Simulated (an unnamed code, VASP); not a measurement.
One calculation of CoO, two programs

```
CELL_PARAMETERS angstrom
0.00000 2.06448 2.06448
2.06448 0.00000 2.06448
2.06448 2.06448 0.00000
ATOMIC_POSITIONS crystal
Co 0.00000 0.00000 0.00000
O 0.50000 0.50000 0.50000
```

Alike in both runs: task single point; functional PBE; k mesh 14 × 14 × 14; occupations gaussian, width 0.05 eV; no spin polarisation.

```csv
,VASP,unnamed code
version,VASP 6.6.1,unnamed code
potentials or method,"VASP PAW PBE potentials, release 64 (Co, O)","scalar-relativistic, plane waves, PAW"
plane-wave cutoff (eV),520,420
valence electrons in the cell,15,23
```

VASP gave:

| Property | Result |
| --- | --- |
| gap on the k mesh at the Fermi level (eV) | none |
| pressure (GPa) | -4.1 |

Q: Which values does the unnamed code return?

A: gap on the k mesh at the Fermi level (eV): none; pressure (GPa): -4.2.

A gap of «none» marks a metal or a gap that the smearing closes. The two sets of potentials don't hold the same shells in valence.

Caveats: an odd number of electrons without spin polarisation forces a metal; a magnetic or distorted state may lie lower; the run has no spin polarisation; semilocal functionals often make such compounds metallic where correlation or magnetic order opens a gap, which also shifts bond lengths. Spin polarisation is off, so any magnetic state and its effect on volume and gap are missing.

Time and hardware:

|  | VASP | unnamed code |
| --- | --- | --- |
| wall time | not given | 1.9 s |
| run on | 1 core | 1 thread |
| processor | Intel Xeon Platinum 8488C (Sapphire Rapids) | Intel Xeon Platinum 8259CL (Skylake/Cascade Lake) |
| launch command | `mpirun -np 1 vasp_std > vasp.out` | `dft run input.yaml --threads 1 --pin off --max-ram 2560MiB --backend cpu --events-out ev --progress --plain --runs-dir out` |

Each run was timed once on a shared host, so it is rough. A run may also have computed things that aren't shown. The unnamed code was a development build.
